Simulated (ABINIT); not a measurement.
Mo2N:

```
Mo N
1.0
    -2.10000    2.10000    4.00000
     2.10000   -2.10000    4.00000
     2.10000    2.10000   -4.00000
Mo N
4 2
Direct
  0.74200 0.74200 0.00000
  0.49200 0.99200 0.50000
  0.00800 0.50800 0.50000
  0.25800 0.25800 0.00000
  0.75000 0.25000 0.50000
  0.00000 0.00000 0.00000
```

* Program: ABINIT 10.8.3 (patched build)
* Task: single point
* Functional: PBE
* Potentials or basis: JTH PAW PBE v2.0
* Cutoff: 707 eV
* k mesh: 9 × 9 × 9
* Occupations: fermi-dirac, width 0.05 eV
* Spin: no spin polarisation

On this cell: pressure 10.7 GPa; largest force 0.387 eV/Å; band gap on the k mesh none (metal or under the smearing width).

The same run follows on a disturbed copy (atoms moved at random, drawn with an rms of 0.05 Å):

```
Mo N
1.0
    -2.10000    2.10000    4.00000
     2.10000   -2.10000    4.00000
     2.10000    2.10000   -4.00000
Mo N
4 2
Direct
  0.74375 0.75614 0.01330
  0.49020 0.98658 0.49796
  0.02428 0.51316 0.51150
  0.26517 0.25246 0.00806
  0.73745 0.23827 0.47693
  0.00589 0.98825 0.99566
```

Problem. What changes?

Solution. The energy (extrapolated to zero smearing) moves by +22.4 meV/atom; pressure 12.1 GPa; largest force 1.635 eV/Å; band gap on the k mesh none (metal or under the smearing width).

Forces in eV/Å, atoms in the order of the input:
```
Mo  -1.484  0.098 -0.680
Mo   0.285  0.397 -0.018
Mo  -0.303 -0.088 -0.295
Mo   0.181 -1.083  0.775
N    0.956  0.941  0.253
N    0.366 -0.264 -0.035
```

Stress tensor (GPa, compression positive):
```
13.19 -0.33 -0.87
-0.33 12.66  0.95
-0.87  0.95 10.47
```

Timing: of two timed runs behind this (PBE single point; inputs of 6 atoms), the shorter needed 2.4 min of wall time and the longer 15 min, on 4 MPI ranks of Arm Neoverse V2. Launch command: `mpirun --bind-to none -np 4 abinit run.abi > log 2>&1`. The hosts were shared with other jobs, which can slow a run.
